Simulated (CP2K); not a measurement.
Runs of CP2K 2026.2 on CsH. Symmetry: Fm-3m, No. 225, cubic system. Conventional cell: a = 6.376 Å, b = 6.376 Å, c = 6.376 Å, α = 90.00°, β = 90.00°, γ = 90.00°. Cs (site symmetry m-3m) has 6 H at 3.19 Å as nearest neighbours. Around H (site symmetry m-3m) lie 6 Cs at 3.19 Å. 

| level | potentials or basis | smearing | EPS_DEFAULT | NGRIDS | points a segment of the path (NPOINTS) | bands added on the path | CUTOFF of the grids | gap on the mesh (eV) | pressure (GPa) |
| --- | --- | --- | --- | --- | --- | --- | --- | --- | --- |
| LDA | GTH_POTENTIALS Cs GTH-PADE-q9, H GTH-PADE-q1; TZVP-MOLOPT-PBE-GTH basis | fermi-dirac 0.0259 eV | 1.0E-10 | 4 | 8 | 4 | 550 Ry | 2.24 | -1.0 |
| PBEsol | POTENTIAL_UZH Cs GTH-PBE-q9, H GTH-PBE-q1; TZVP-MOLOPT-PBE-GTH basis | fermi-dirac 0.05 eV | 1.0E-9 | 4 | 10 | 4 | 550 Ry | (a) | -0.3 |
| r2SCAN | POTENTIAL_UZH Cs GTH-SCAN-q9, H GTH-SCAN-q1; TZVP-MOLOPT-SCAN-GTH basis | fermi-dirac 0.05 eV | 1.0E-9 | 4 | 8 | 2 | 800 Ry | (b) | (c) |
| TB-mBJ | POTENTIAL_UZH Cs GTH-PBE-q9, H GTH-PBE-q1; TZVP-MOLOPT-PBE-GTH basis | fermi-dirac 0.1 eV | 1.0E-10 | 4 | 10 | 2 | 800 Ry | 3.00 | - |
| PBE | POTENTIAL_UZH Cs GTH-PBE-q9, H GTH-PBE-q1; TZVP-MOLOPT-PBE-GTH basis | fermi-dirac 0.05 eV | 1.0E-10 | 5 | 6 | 4 | 550 Ry | 2.57 | 0.5 |

Alike in all rows: task band structure; no spin polarisation; cell as given; k mesh 7 × 7 × 7.

Q: Fill in the values left out.

A: (a) 2.37; (b) 2.85; (c) 0.3.

Caveats: spin-orbit coupling is left out, which moves the levels of the heavy elements; the mesh misses the band edges, which the band path finds closer together; the basis of atomic orbitals isn't converged, which shifts pressures, moduli and gaps; the potentials were made for another functional, which shifts forces and pressure (some runs); this is a model potential without an energy functional, so only levels have meaning (some runs).

A k mesh can miss the band edges, and the runs leave out spin-orbit coupling on Cs.

Wall times with 2 atoms in the input: PBE band structure, 30 s; PBEsol band structure, 31 s; LDA band structure, 36 s; r2SCAN band structure, 86 s; TB-mBJ band structure, 2.5 min. They ran on one thread of Arm Neoverse V1. Launch command: `OMP_NUM_THREADS=1 cp2k.psmp -i csh_bands.inp -o csh_bands.out`. The times give a sense of scale, and aren't a controlled comparison. The hosts were shared with other jobs.
